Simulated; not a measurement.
# CuTe2: the cost of one run

Computed with an electronic-structure code (DFT PBE, scalar-relativistic, plane waves, PAW, unless a step's input says otherwise).

**1. Starting point**

Symmetry: Pa-3, No. 205, cubic system. Conventional cell: a = 6.638 Å, b = 6.638 Å, c = 6.638 Å, α = 90.00°, β = 90.00°, γ = 90.00°. Cu (site symmetry -3) has 6 Te at 2.76 Å as nearest neighbours. Around Te (site symmetry 3) lie 3 Cu at 2.76 Å and 1 Te at 2.77 Å.

Coordinates:

```cif
data_structure
_symmetry_space_group_name_H-M 'P 1'
_symmetry_Int_Tables_number 1
_cell_length_a 6.6383
_cell_length_b 6.6383
_cell_length_c 6.6383
_cell_angle_alpha 90.000
_cell_angle_beta 90.000
_cell_angle_gamma 90.000
_cell_volume 292.53
loop_
_atom_site_label
_atom_site_type_symbol
_atom_site_fract_x
_atom_site_fract_y
_atom_site_fract_z
_atom_site_occupancy
Cu1 Cu 0.50000 0.50000 0.00000 1
Cu2 Cu 0.50000 0.00000 0.50000 1
Cu3 Cu 0.00000 0.50000 0.50000 1
Cu4 Cu 0.00000 0.00000 0.00000 1
Te1 Te 0.12029 0.87971 0.37971 1
Te2 Te 0.87971 0.37971 0.12029 1
Te3 Te 0.37971 0.12029 0.87971 1
Te4 Te 0.62029 0.62029 0.62029 1
Te5 Te 0.87971 0.12029 0.62029 1
Te6 Te 0.12029 0.62029 0.87971 1
Te7 Te 0.62029 0.87971 0.12029 1
Te8 Te 0.37971 0.37971 0.37971 1
```

(A quick probe on a coarse mesh, which set the mesh and smearing, is not shown.)

**3. The relaxation**

input.yaml

```yaml
crystal:
  lattice:
    - [6.63827544, 0.0, 0.0]
    - [0.0, 6.63827544, 0.0]
    - [0.0, 0.0, 6.63827544]
  atoms:
    - { symbol: Cu, position: [0.5, 0.5, 0.0] }
    - { symbol: Cu, position: [0.5, 0.0, 0.5] }
    - { symbol: Cu, position: [0.0, 0.5, 0.5] }
    - { symbol: Cu, position: [0.0, 0.0, 0.0] }
    - { symbol: Te, position: [0.12029356, 0.87970644, 0.37970644] }
    - { symbol: Te, position: [0.87970644, 0.37970644, 0.12029356] }
    - { symbol: Te, position: [0.37970644, 0.12029356, 0.87970644] }
    - { symbol: Te, position: [0.62029356, 0.62029356, 0.62029356] }
    - { symbol: Te, position: [0.87970644, 0.12029356, 0.62029356] }
    - { symbol: Te, position: [0.12029356, 0.62029356, 0.87970644] }
    - { symbol: Te, position: [0.62029356, 0.87970644, 0.12029356] }
    - { symbol: Te, position: [0.37970644, 0.37970644, 0.37970644] }
basis:
  ecutwfc: 420
kpoints:
  mp_grid: { grid: [6, 6, 6] }
hamiltonian:
  xc: pbe
scf:
  occupations: { method: gaussian, width: 0.1 }
output:
  forces: true
  stress: true
  eigenvalues: true
relax:
  adjacent_minimum: "off"
  f_tol: 0.01
  max_steps: 80
  cell: { stress_tol: 0.05 }
```

The run is started by

```sh
> dft run input.yaml --threads 1 --pin off --max-ram 2560MiB --backend cpu --events-out ev --progress --plain --runs-dir out
```

Q: Estimate wall time and peak memory on 1 thread of Intel Xeon at 2.50GHz (Skylake/Cascade Lake), shared host.

About 9.4 min, with a peak of 0.94 GiB.
